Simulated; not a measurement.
## Hf3N4: the gap against volume

Hf3N4, R-3m, a = 3.385 Å, c = 24.947 Å. The structure is a Materials Project entry; whether it is the stable form wasn't checked. The program: PBEsol, PAW, 420 eV, Γ-centred 12×12×12 mesh on 7 atoms, Gaussian smearing 0.02 eV; no spin polarisation. Shape and atoms are relaxed at each volume; x = ln(V/V0) with V0 = 11.785 Å³/atom. The gap is read at the mesh points alone.

| x | gap y (eV) |
| --- | --- |
| -0.1278 | 0.834 |
| -0.0943 | 0.851 |
| -0.0619 | 0.883 |
| -0.0305 | 0.928 |
| 0.0000 | ? |
| 0.0296 | 1.050 |
| 0.0583 | 1.122 |
| 0.0953 | 1.227 |

Question: Fit a straight line to the other rows, give the volume deformation potential of the gap and its pressure coefficient, and predict the missing gap. B0 = 217.6 GPa.

Answer: Means x = -0.01876, y = 0.98500; Σ(Δx)² = 0.04088, ΣΔxΔy = 0.07296; the slope is their ratio. y = 1.018 + 1.785 x. The slope is the deformation potential a = dE_g/d ln V = 1.78 eV, and dE_g/dP = −a/B0 = -8.20 meV/GPa. These are means over the range: the known rows next to V0 give a = 2.0 eV and -9 meV/GPa, nearer the values at zero pressure. With a term in x² added, the coefficient of x becomes 1.982, 11 % more, which shows how far this figure hangs on the form. At x = 0.0000 the fit asked for gives 1.018 eV. The run gave 0.984 eV, so the fit is 0.034 eV too high, within twice the rms miss on the fitted rows (0.029 eV): the form describes this series only roughly.

Spin-orbit coupling is left out, which matters for the bands of heavy elements. Semilocal functionals give gaps under the measured ones; changes of the gap mostly carry over better.

Wall-clock times with 7 atoms in the input, where recorded: PBEsol fixed-volume relaxation (7 runs), 68 to 86 s each on 2 threads of Intel Xeon 6975P-C (Granite Rapids); PBEsol cell relaxation, 1.8 min on 4 threads of Arm Neoverse V2. Launch command of the longest: `dft run input.yaml --threads 4 --pin off --max-ram 9216MiB --backend cpu --events-out ev --progress --plain --runs-dir out`. This isn't a like-for-like benchmark. The hosts were shared with other jobs. The program was a development build.
